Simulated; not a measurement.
**Na3PS3O: forces, levels, charges and fields**

One self-consistent run on Na3PS3O (a database structure at a slightly changed volume), nothing relaxed, to see whether it is a metal or has a gap, how the charge is shared and how far the cell is from equilibrium.

Method: DFT, PBE, no spin polarisation, plane waves, PAW.

**1. The cell**

Symmetry: Cmc2_1, No. 36, orthorhombic system. The conventional cell has a = 9.577 Å, b = 11.627 Å, c = 5.974 Å, α = 90.00°, β = 90.00°, γ = 90.00°. Around O (site symmetry m) lie 1 P at 1.54 Å. S (site symmetry m) has 1 P at 2.09 Å as nearest neighbours. Around Na (site symmetry 1) lie 1 O at 2.28 Å. S (site symmetry 1) has 1 P at 2.06 Å as nearest neighbours. Around P (site symmetry m) lie 1 O at 1.54 Å. Na (site symmetry m) has 1 O at 2.27 Å as nearest neighbours.

The coordinates stand in the input below.

Its first density is an earlier solution for the same cell, read from a checkpoint.

**2. The calculation**

The input, input.yaml:

```yaml
crystal:
  lattice:
    - [4.788395, 5.81339, 0.0]
    - [4.788395, -5.81339, 0.0]
    - [0.0, 0.0, -5.973649]
  atoms:
    - { symbol: O, position: [0.803, 0.197, 0.3886] }
    - { symbol: O, position: [0.197, 0.803, 0.8886] }
    - { symbol: S, position: [0.6191, 0.3809, 0.7279] }
    - { symbol: S, position: [0.3809, 0.6191, 0.2279] }
    - { symbol: Na, position: [0.315, 0.0834, 0.7505] }
    - { symbol: Na, position: [0.685, 0.9166, 0.2505] }
    - { symbol: Na, position: [0.9166, 0.685, 0.7505] }
    - { symbol: Na, position: [0.0834, 0.315, 0.2505] }
    - { symbol: S, position: [0.6894, 0.9548, 0.7747] }
    - { symbol: S, position: [0.3106, 0.0452, 0.2747] }
    - { symbol: S, position: [0.0452, 0.3106, 0.7747] }
    - { symbol: S, position: [0.9548, 0.6894, 0.2747] }
    - { symbol: P, position: [0.794, 0.206, 0.645] }
    - { symbol: P, position: [0.206, 0.794, 0.145] }
    - { symbol: Na, position: [0.3684, 0.6316, 0.7062] }
    - { symbol: Na, position: [0.6316, 0.3684, 0.2062] }
  symmetry: { tolerance: 0.0003 }
kpoints:
  mp_grid: { grid: [4, 4, 5], shift: [0, 0, 0] }
magnetization:
  spin_polarized: false
scf:
  occupations: { method: fermi_dirac }
  lower_state_search: "off"
  max_iter: 200
hamiltonian:
  pseudopotentials: { kind: paw }
  xc: pbe
basis:
  ecutwfc: 420
  fft_grid_basis: typed
output:
  forces: true
  stress: true
  eigenvalues: true
  bader: true
  populations: true
  elf: true
  write_potential: true
  volumetric_format: npy
  dos:
    e_range: [-12, 8]
    de: 0.05
    projected: { site_lists: { Na: [Na], O: [O], P: [P], S: [S] } }
checkpoint:
  read: saved_state
```

What does the calculation give? Wanted: largest force; pressure; gap; Bader charges.

As calculated:

```
                                      quantity                                                    value
                                 largest force                                          0.448 eV/Å on P
                                      pressure                                                  0.6 GPa
formation energy (elements from separate runs)                                            -1.24 eV/atom
                                    gap (mesh)                                          2.87 eV, direct
                                 Bader charges  O -1.53, S -1.06 to -1.02, Na +0.86 to +0.87, P +2.05 e
```

In words: It is gapped: 2.87 eV, direct at the points sampled. A semilocal functional usually gives too small a gap. At 0.6 GPa the cell is compressed and would expand. With forces up to 0.45 eV/Å (on P), a relaxation would move the atoms. Against the elements' reference phases (O2 molecule, alpha-S8 (Fddd), Na bcc, P black phosphorus; separate runs with the same functional) the formation energy is -1.24 eV per atom, a bound cell by that test.

Timing: the run behind this (16 atoms in its input) took 2.4 min (wall time) on one thread (processor not recorded). The program was a development build.
